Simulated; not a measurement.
**AlPO4 and a variant**

Base: an entry of the Crystallography Open Database (COD; perhaps a calculated or model structure), its atoms then relaxed with PBE in this cell.

Space group Pccm (No. 49); a = 4.8904, b = 10.9793, c = 9.0682 Å.

```csv
site,Wyckoff,site symmetry,x,y,z
Al1,2h,222,0.5000,0.5000,0.2500
Al3,4q,..m,0.7399,0.8330,0.0000
P7,2e,222,0.0000,0.0000,0.2500
P9,4q,..m,0.7666,0.3336,0.0000
O13,4q,..m,0.9255,0.6961,0.0000
O17,4q,..m,0.6054,0.2120,0.0000
O21,8r,1,0.8122,0.9195,0.1556
O29,8r,1,0.7042,0.4072,0.8603
```

One atom of each set is listed.

Level of theory: DFT, PBE, plane waves and PAW, scalar-relativistic, 420 eV cutoff, Γ-centred 5×2×3 k-points, Fermi–Dirac smearing 0.02 eV.

Q: Variant: atom 5 (Al) replaced by Y, ions relaxed, the cell held. What happens to the gradients (10²¹ V/m²)?

A: 

```csv
site,atoms alike,V_zz base,η base,V_zz variant,η variant
Al1,2,1.11,0.51,-0.89,0.96
Al3,1,-0.85,0.37,-0.77,0.37
Al5,1,-0.85,0.37,Y -6.49,0.11
Al6,1,-0.85,0.37,-1.12,0.45
P7,2,0.64,0.69,-0.95,0.03
P9,1,-0.76,0.46,-1.70,0.68
P11,1,-0.76,0.46,-0.58,0.39
P12,1,-0.76,0.46,-0.76,0.95
O15,1,10.28,0.26,8.26,0.03
O17,1,10.61,0.25,7.96,0.52
O22,2,11.17,0.07,11.09,0.12
O23,2,11.17,0.07,9.09,0.15
O29,2,11.11,0.09,10.94,0.04
O30,2,11.11,0.09,11.30,0.06
```

The largest change of V_zz along a kept axis among the elements kept is on O17, from 10.61 to 7.96. In per cent, |V_zz| changes by -9 to +32 on Al, -23 to +124 on P, -25 to +2 on O (all sites that start above 0.5, bar those whose gradient vanishes or changes sign or whose main axis turns by over 40°). Where |V_zz| stays above 0.1 and the axes keep their order, η moves most on P12, from 0.46 to 0.95. On P9 V_xx and V_yy change places (or their axes turn by over 50°), so the two values of η hide a larger change. On Al1, P7 the largest principal value lies along another axis in the second run, so the two V_zz can't be compared directly. The table leaves out 12 of the 26 sites, with |V_zz| up to 11.27; their tensors move by 1.35 at most along any direction. The statements above cover all sites. The number of symmetry-distinct sites goes from 8 to 26.

The Y atoms stand 4.89 Å apart, so this is an ordered compound, not a dilute alloy. The relaxation keeps the symmetry of the start, which can hold atoms on axes and η at zero.

For the variant: Without spin–orbit coupling (the program notes it for Y) the gradients can shift by some per cent, and by up to a factor of two, as the program warns.

Of two timed runs behind this (inputs of 36 atoms), the shorter needed 65 s of wall time and the longer 2.6 min, on 4 threads of Intel Xeon 6975P-C (Granite Rapids). Launch command: `dft run input.yaml --threads 4 --pin off --max-ram 8192MiB --backend cpu --events-out ev --progress --plain --runs-dir out`. The hosts were shared, so the times are rough. The program was a development build.
